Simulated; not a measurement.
# ZrCoF6: which magnetic order is lowest?

```yaml
crystal:
  lattice:
    - [5.46600, 3.15580, 9.32133]
    - [-2.73300, 1.57790, 4.66067]
    - [0.00000, -3.15580, 4.66067]
  atoms:
    - { symbol: Zr, position: [0.25000, 0.50000, 0.50000] }
    - { symbol: Co, position: [0.00000, 0.00000, 0.00000] }
    - { symbol: F, position: [0.08400, 0.33300, 0.75100] }
    - { symbol: F, position: [0.37550, 0.16800, 0.33300] }
    - { symbol: F, position: [0.16650, 0.75100, 0.16800] }
    - { symbol: F, position: [0.41600, 0.66700, 0.24900] }
    - { symbol: F, position: [0.12450, 0.83200, 0.66700] }
    - { symbol: F, position: [0.33350, 0.24900, 0.83200] }
    - { symbol: Zr, position: [0.75000, 0.50000, 0.50000] }
    - { symbol: Co, position: [0.50000, 0.00000, 0.00000] }
    - { symbol: F, position: [0.58400, 0.33300, 0.75100] }
    - { symbol: F, position: [0.87550, 0.16800, 0.33300] }
    - { symbol: F, position: [0.66650, 0.75100, 0.16800] }
    - { symbol: F, position: [0.91600, 0.66700, 0.24900] }
    - { symbol: F, position: [0.62450, 0.83200, 0.66700] }
    - { symbol: F, position: [0.83350, 0.24900, 0.83200] }
```

All energies were calculated with an electronic-structure code (r2SCAN with U_eff = 3.0 eV on Co d (all-electron-ortho-atomic projectors); 500 eV; 3×5×5 Γ-centred mesh; fermi-dirac occupations of width 0.050 eV). The atoms are fixed and numbered as listed; spin is collinear, without spin-orbit coupling.

The cycle has several fixed points for this cell. Moments (μB):

| state | Co2 | Co10 | other atoms together | size of the net moment a cell |
| --- | --- | --- | --- | --- |
| A | 0.00 | 0.00 | 0.00 | 0.00 |
| B | 2.65 | -2.65 | 0.00 | 0.00 |
| C | 2.66 | 2.66 | 0.29 | 6.00 |

Site moments are taken in small spheres that don't touch (radius about 0.4 of the atom's shortest bond), so those of the magnetic atoms read low, and they needn't add up to the net moment. State A was run without spin polarisation.

Rank the states by energy at zero smearing.

State B (antiparallel, compensated) comes first by a margin too small to trust; C (parallel moments) is level with it, A (without moments) lies 380 meV above it, all counted an atom of the cell. The two lowest differ by only 1.1 meV for each atom with a column above, which mesh or functional could overturn.

Which states have a gap on the mesh, and what pressure does each exert on this cell?

A: a narrow gap at most, -1.8 GPa; B: gap 4.54 eV, 1.7 GPa; C: gap 4.39 eV, 1.7 GPa (positive in compression). Moments take up room: without them the pressure is lower, so that state wants a smaller cell.

How much does the cell gain by forming moments?

380 meV an atom of the cell, or 3043 meV for each Co atom, against state A, which has none. A run without spin would miss this and give wrong energies and forces. That state isn't the paramagnet, which keeps its moments, so this is no ordering energy, and a U raises it further by its penalty on part-filled orbitals.

The cell is that of a Crystallography Open Database entry, unchanged but doubled along one cell vector so that moments can oppose.

Caveats: only orders that fit this cell and collinear spins were tried, so the true order may need a larger cell or canted moments; atoms and cell are not relaxed, and each state would relax in its own way; the U is a value in common use, not computed for this crystal; the k mesh is coarse, so differences of a few meV are uncertain where a state is a metal; one start a pattern, so a lower state of the same pattern may exist; the nearest magnetic atoms form triangles, which frustrates antiparallel coupling, so the true order may be non-collinear or need another cell.
